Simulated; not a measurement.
**Two states of GdB₆**

```
Gd B
1.0
     4.07253    0.00000    0.00000
     0.00000    4.07253    0.00000
     0.00000    0.00000    4.07253
Gd B
1 6
Direct
  0.00000 0.00000 0.00000
  0.20700 0.50000 0.50000
  0.50000 0.20700 0.50000
  0.79300 0.50000 0.50000
  0.50000 0.79300 0.50000
  0.50000 0.50000 0.20700
  0.50000 0.50000 0.79300
```

Method: PBE; PAW, plane waves to 420 eV, 6×6×6 Γ-centred mesh, gaussian occupations (width 0.0132 eV), atoms fixed.

State A: Gd1 up (collinear spin). State B: no moments (no spin polarisation).

**Question.** Which state is lower, and how do they differ?

**Answer.** State A is lower by 1034.5 meV an atom at zero smearing.

| state | free energy (meV/atom) | largest moment in a small sphere (μB) | net moment (μB/cell) | gap on mesh (eV) | pressure (GPa) | largest force (eV/Å) |
| --- | --- | --- | --- | --- | --- | --- |
| A | 0.0 | 6.76 | 6.81 | metal | 8.2 | 2.44 |
| B | 1034.1 | 0.00 | 0.00 | metal | 8.7 | 2.35 |

Origin: a database entry at a rescaled volume. Caveats: forces this large suggest misplaced atoms in the database entry; atoms or cell far from equilibrium; f shells without a U or exact exchange are poorly placed; open f shell without moments.

Time and hardware: of two timed runs behind this (inputs of 7 atoms), the shorter needed 62 s of wall time and the longer 70 s, on one thread (processor not recorded). The program was a development build.
